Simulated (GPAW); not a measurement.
**TiSi in GPAW: the effect of functional**

Crystal: TiSi.

```
Ti Si
1.0
     3.79895    0.00000    0.00000
     0.00000    1.80670    2.13948
     0.00000   -1.80670    2.13948
Ti Si
1 1
Direct
  0.00000 0.04484 0.04484
  0.50000 0.55666 0.55666
```

The cell comes from a database or a generator and needn't be the stable form of this composition.

Alike in all runs:

```yaml
Program: GPAW 26.7.0
Task: band structure
Cutoff: 600 eV
Basis: pw
k_mesh: 7 × 10 × 10
Occupations: fermi-dirac, width 0.05 eV
Spin: no spin polarisation
```

| functional | potentials or basis | pressure (GPa) | largest force (eV/Å) |
| --- | --- | --- | --- |
| revPBE | the program's PAW data sets (release 1.2.1) made for this functional | 2.1 | 0.05 |
| BLYP | PAW data sets generated in the run's folder for this functional | ? | ? |
| r2SCAN | GPAW PAW data sets (gpaw-data 1.2.1) | -1.8 | 0.05 |

**Question.** What does the run with functional BLYP give?

**Answer.** Pressure 5.9 GPa; largest force 0.03 eV/Å.

Caveats: the PAW data sets were made with another functional, which shifts forces and pressure a little (some runs).

Wall times with 2 atoms in the input: BLYP band structure, 49 s; revPBE band structure, 50 s; r2SCAN band structure, 2.7 min. They ran on one thread of Arm Neoverse V1. This isn't a like-for-like benchmark. The hosts were shared, so the times are rough.
